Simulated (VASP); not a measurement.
Runs of VASP 6.6.1 on CuS (Covellite). The structure is orthorhombic, space group Cmcm (No. 63). Conventional cell: a = 3.763 Å, b = 6.568 Å, c = 16.225 Å, α = 90.00°, β = 90.00°, γ = 90.00°. Cu (site symmetry m2m) has 3 S at 2.17 to 2.18 Å as nearest neighbours. Cu (site symmetry m) is surrounded by 4 S at 2.28 to 2.33 Å. Around S (site symmetry m2m) lie 5 Cu at 2.17 to 2.33 Å. S (site symmetry m) is surrounded by 1 S at 2.03 Å and 3 Cu at 2.28 to 2.32 Å. 

| potentials or basis | k mesh | cutoff (eV) | gap on the mesh (eV) | pressure (GPa) | moment (μB) | largest force (eV/Å) |
| --- | --- | --- | --- | --- | --- | --- |
| VASP PAW PBE potentials, release 64 (Cu_pv, S) | 10 × 10 × 2 | 600 | none | -2.0 | 0.00 | 0.97 |
| VASP PAW PBE potentials, release 64 (Cu, S) | 10 × 10 × 2 | 700 | none | -1.4 | 0.00 | 0.95 |
| VASP PAW PBE potentials, release 64 (Cu, S) | 14 × 14 × 3 | 520 | none | -1.4 | 0.00 | 0.95 |
| VASP PAW PBE potentials, release 64 (Cu, S) | 10 × 10 × 2 | 500 | none | (a) | 0.00 | 0.95 |

Alike in all rows: task electric field gradients; level PBEsol; spin collinear, ferromagnetic start; cell as given; smearing fermi-dirac 0.05 eV.

Q: Estimate the missing entries.

A: (a) -1.5.

Caveats: the PAW data sets were made with another functional, which shifts forces and pressure a little.

A gap of «none» marks a metal or a gap under the smearing width.

The runs don't all hold the same shells in valence.

Cost: 4 timed runs behind this (inputs of 12 atoms) took 28 to 61 min of wall time each, on one MPI rank of AMD EPYC 9R45 (Zen 5). Launch command: `mpirun -np 1 vasp_std > vasp.out`. The hosts were shared with other jobs.
